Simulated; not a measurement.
**ScS (Fm-3m): equation of state**

An exercise on one series of results from a longer session: the logs are not shown, and one member is left open.

Method: DFT PBE, scalar-relativistic, plane waves, PAW.

**The structure to begin with**

The structure is cubic, space group Fm-3m (No. 225). Conventional cell: a = 5.217 Å, b = 5.217 Å, c = 5.217 Å, α = 90.00°, β = 90.00°, γ = 90.00°. Sc (site symmetry m-3m) is surrounded by 6 S at 2.61 Å. S (site symmetry m-3m) is surrounded by 6 Sc at 2.61 Å.

Coordinates:

```xyz
2
Lattice="0.0000 2.6086 2.6086 2.6086 0.0000 2.6086 2.6086 2.6086 0.0000" Properties=species:S:1:pos:R:3 pbc="T T T"
Sc    2.6086    2.6086    2.6086
S     0.0000    0.0000    0.0000
```

An earlier run at PBE left this cell at 17.750 Å³/atom and 0.00 GPa (16×16×16 mesh).

Volume factors to run: 0.980, 1.020, 0.960, 1.040.

Set-up of the first run:

input.yaml

```yaml
crystal:
  lattice:
    - [0.0, 2.5910533285, 2.5910533285]
    - [2.5910533285, 0.0, 2.5910533285]
    - [2.5910533285, 2.5910533285, 0.0]
  atoms:
    - { symbol: Sc, position: [0.5, 0.5, 0.5] }
    - { symbol: S, position: [0.0, 0.0, 0.0] }
basis:
  ecutwfc: 420
  ecutrho_ratio: 4
kpoints:
  mp_grid: { grid: [16, 16, 16] }
hamiltonian:
  xc: pbe
scf:
  occupations: { method: gaussian, width: 0.05 }
output:
  forces: true
  stress: true
  eigenvalues: true
```

Command:

```bash
$ dft run input.yaml --threads 1 --pin off --max-ram 2560MiB --backend cpu --events-out ev --progress --plain --runs-dir out
```

Among the steps run: Volume × 0.980; Scaling the volume by 1.020; At 0.960 of the relaxed volume; Scaling the volume by 1.040.

One table of the session follows, with a row left open; its other results are not shown here.

It belongs to the step «The fit». 

| volume (Å³/atom) | energy (meV/atom) | pressure (GPa) |
| --- | --- | --- |
| 17.040 | 9.46 | 4.44 |
| 17.395 | 2.27 | 2.10 |
| 17.750 | 0.00 | 0.00 |
| 18.105 | ? | ? |
| 18.460 | 8.28 | -3.60 |

Q: Estimate the row for volume (Å³/atom) = 18.105 from the others.

Worked estimate for «energy (meV/atom)». A straight line through the neighbours (17.750, 0.00) and (18.460, 8.28) gives 0.00 + (8.28 − 0.00) × (18.105 − 17.750) / (18.460 − 17.750) = 4.14; a parabola fitted to 3 rows on both sides gives 2.00.

As computed: energy (meV/atom): 2.15; pressure (GPa): -1.89. In «energy (meV/atom)» the line misses by +1.99 and the parabola by -0.15.

Timing: 5 of the runs behind this (PBE single point; inputs of 2 atoms) needed 3.6 to 23 s of wall time each (median 3.7 s), on one thread of Arm Neoverse V1. The hosts were shared, so the times are rough. The program was a development build.
